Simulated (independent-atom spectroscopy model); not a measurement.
# ScAlCO: photoelectron survey

Material: ScAlCO, density 3.593 g/cm³ (from a cell in the Crystallography Open Database). Simulated without chemical shifts from Dirac-Slater cross sections, dipole angular factors and TPP-2M paths; analyser transmission is flat. The TPP-2M gap parameter is set to 0, which shortens the paths if the solid is an insulator. At this photon energy non-dipole terms are ignored and TPP-2M is extrapolated. Listed are full shells bound by more than 14 eV, with kinetic energy above 150 eV and area above 1 % of the strongest (a doublet is listed only if both partners pass the cuts on binding and kinetic energy, and then whole if its stronger partner passes 1 %); Auger lines and the 2s levels of N, O and F are left out, and shallow levels are bands in real solids.

Conditions: photon energy 9251.7 eV, 90° between source and analyser.

```
binding energy (eV)  assignment  relative intensity
               51.1       Sc 3s                 1.6
              117.8       Al 2s                 1.8
              284.2        C 1s                 1.0
              398.7    Sc 2p3/2                 2.2
              403.6    Sc 2p1/2                 1.2
              498.0       Sc 2s                11.8
              532.0        O 1s                 3.6
             1559.0       Al 1s                24.3
             4492.0       Sc 1s               100.0
```
